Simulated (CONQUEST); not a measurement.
# CaZn2Sb2 under changes of volume

One of the cells (25.497 Å³/atom); the others are scaled copies at fixed shape and fractional positions:

```
CELL_PARAMETERS angstrom
4.44100 0.00000 0.00000
0.00000 7.46400 0.00000
0.00000 0.00000 7.69204
ATOMIC_POSITIONS crystal
Sb 0.00000 0.74290 0.33333
Sb 0.50000 0.74290 0.83333
Sb 0.00000 0.25710 0.66667
Sb 0.50000 0.25710 0.16667
Zn 0.00000 0.36930 0.33333
Zn 0.50000 0.36930 0.83333
Zn 0.00000 0.63070 0.66667
Zn 0.50000 0.63070 0.16667
Ca 0.00000 0.00000 0.00000
Ca 0.50000 0.00000 0.50000
```

```yaml
Program: CONQUEST 1.3
Functional: PBE
Potentials_or_basis: PseudoDojo NC PBE, DZP, grid of 48 × 72 × 72 points
k_mesh: 6 × 4 × 4
Occupations: fermi-dirac, width 0.05 eV
Spin: no spin polarisation
```

```csv
volume (Å³/atom),energy over the lowest point (meV/atom),pressure (GPa),largest force (eV/Å)
23.967,44.01,6.0,0.481
24.477,27.21,4.5,0.390
24.987,?,?,?
25.497,6.62,2.1,0.242
26.007,1.71,1.1,0.173
26.517,0.00,0.0,0.117
27.027,1.20,-0.7,0.063
```

Problem. What does the run at 24.987 Å³/atom give?

Solution. Energy over the lowest point 15.07 meV/atom; pressure 3.2 GPa; largest force 0.311 eV/Å.

Worked out: A Birch-Murnaghan fit of order 3 (a polynomial in V^(-2/3)) to the other rows has its minimum at 26.56 Å³/atom with B0 = V·E''(V) = 46 GPa and B' = 4.8 at fixed shape and positions, which overstates the stiffness. It gives 14.93 meV/atom at 24.987 Å³/atom, against the run's 15.07, and -dE/dV = 3.2 GPa, against 3.2.

Energies are extrapolated to zero smearing.

Caveats: the basis of atomic orbitals isn't converged, which shifts pressures, moduli and gaps.

Cost: 7 timed runs behind this (PBE equation of state) took 2.7 to 3.5 min of wall time each (median 3 min), on one thread of Intel Xeon Platinum 8559C (Emerald Rapids). Launch command: `OMP_NUM_THREADS=1 Conquest`. The hosts were shared with other jobs, which can slow a run.
